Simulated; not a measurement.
**K2S under changes of volume**

One of the cells (33.959 Å³/atom); the others are scaled copies at fixed shape and fractional positions:

```
CELL_PARAMETERS angstrom
0.00000 3.70694 3.70694
3.70694 0.00000 3.70694
3.70694 3.70694 0.00000
ATOMIC_POSITIONS crystal
K 0.25000 0.25000 0.25000
K 0.75000 0.75000 0.75000
S 0.00000 0.00000 0.00000
```

The cell is a database's computed one.

- Program: an electronic-structure code
- Functional: PBEsol
- Potentials or basis: all-electron LAPW, scalar-relativistic
- Cutoff: 130 eV (chosen from the basis error)
- Basis error allowed: 0.001 eV/atom
- k mesh: 6 × 6 × 6
- Occupations: fermi-dirac, width 0.05 eV
- Spin: no spin polarisation

```csv
volume (Å³/atom),energy over the lowest point (meV/atom),pressure (GPa),gap on the mesh (eV)
31.921,1.76,0.7,2.42
32.601,0.00,0.2,2.37
33.280,0.08,-0.2,2.32
33.959,1.81,-0.6,2.27
34.638,5.01,-0.9,2.22
35.317,?,?,?
35.997,15.23,-1.5,2.14
```

Question: What does the run at 35.317 Å³/atom give?

Answer: Energy over the lowest point 9.54 meV/atom; pressure -1.2 GPa; gap on the mesh 2.18 eV.

Worked out: A Birch-Murnaghan fit of order 3 (a polynomial in V^(-2/3)) to the other rows has its minimum at 32.90 Å³/atom with B0 = V·E''(V) = 20.0 GPa and B' = 4.4. It gives 9.53 meV/atom at 35.317 Å³/atom, against the run's 9.54, and -dE/dV = -1.2 GPa, against -1.2. A straight line through the other rows of the gap, of slope -2.36 eV per unit of ln V, gives 2.18 eV, against the run's 2.18.

Energies are extrapolated to zero smearing.

A mesh can miss the band edges.

Cost: 7 timed runs behind this (PBEsol single point; inputs of 3 atoms) took 2.1 to 2.4 s of wall time each (median 2.2 s), on 2 threads of Arm Neoverse V2. Launch command: `dft run input.yaml --threads 2 --pin off --max-ram 8192MiB --backend cpu --events-out ev --progress --plain --runs-dir out`. The hosts were shared with other jobs. The program was a development build.
